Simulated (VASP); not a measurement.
Write the native input for VASP 6.6.1 that does the following.

| Quantity | Value |
| --- | --- |
| Task | relaxation of shape and atoms at fixed volume |
| Functional | PBEsol |
| Potentials or basis | VASP PAW PBE potentials, release 64 (Si, O) |
| Cutoff | 600 eV |
| k mesh | 6 × 6 × 5 |
| Occupations | gaussian, width 0.03 eV |
| Spin | no spin polarisation |
| Further INCAR settings | ALGO = Fast; EDIFF = 1e-07; IBRION = 2; EDIFFG = -0.01; NSW = 40; ISIF = 4 |

The structure of SiO2 (Quartz) lies in POSCAR:

```
SiO2                                    
1.0
    4.9820704344      0.0000000000      0.0000000000
   -2.4910352171      4.3145995595      0.0000000000
   -0.0000000000      0.0000000000      5.4804436437
  Si              O             
     3     6
Direct
     0.5301790380990701    1.0000000000000000    0.3333333332999970
     0.0000000000000000    0.5301790380990701    0.6666666667000030
     0.4698209619009299    0.4698209619009299    0.0000000000000000
     0.1450507519331771    0.4127928090358781    0.8814986889813832
     0.5872071909641220    0.7322579428972990    0.2148320222813802
     0.2677420571027010    0.8549492480668229    0.5481653556813861
     0.4127928090358781    0.1450507519331771    0.1185013110186168
     0.7322579428972990    0.5872071909641220    0.7851679777186198
     0.8549492480668229    0.2677420571027010    0.4518346443186139
```

The cell isn't the ideal one: a relaxed cell with its volume scaled by 1.02.

These files were run (other wordings do the same):

INCAR

```
SYSTEM = SiO2
PREC     = Accurate       ! precision mode
ENCUT    = 600            ! plane-wave cutoff, eV
EDIFF    = 1E-7           ! SCF threshold, eV
ISMEAR   = 0              ! smearing method
SIGMA    = 0.03           ! smearing width, eV
LREAL    = .False.        ! projectors in reciprocal space
LASPH    = .True.         ! aspherical terms in the spheres
NELM     = 80             ! most SCF steps
ALGO     = Fast           ! electronic algorithm
ISIF     = 4              ! what is computed and relaxed
LWAVE    = .False.        ! write WAVECAR
LCHARG   = .False.        ! write CHGCAR
GGA      = PS             ! functional
IBRION   = 2              ! ionic algorithm
NSW      = 40             ! ionic steps
EDIFFG   = -0.01          ! ionic threshold
KPAR     = 4
```

KPOINTS

```
Automatic mesh
0
Gamma
  6 6 5
  0 0 0
```

Potentials or basis: VASP PAW PBE potentials, release 64 (Si, O).

Run with:

```console
$ cat potpaw_PBE.64/Si/POTCAR potpaw_PBE.64/O/POTCAR > POTCAR
$ mpirun -np 4 vasp_std > vasp.out
```

Results of the run:

```json
{
 "Energy gained by relaxing": "2.4 meV/atom",
 "Ionic steps": "12",
 "Pressure after relaxing": "-0.6 GPa",
 "Largest force after relaxing": "0.006 eV/Å",
 "Band gap on the k mesh": "5.66 eV, indirect (least direct gap 6.00 eV)"
}
```

Caveat: the PAW data sets were made with another functional, which shifts forces and pressure a little; an odd mesh through Γ misses points on the zone boundary, where band edges often lie.

Run time: 120 s on 4 MPI ranks on Intel(R) Xeon(R) 6975P-C (Granite Rapids) (shared host), peak memory 0.31 GiB a rank.
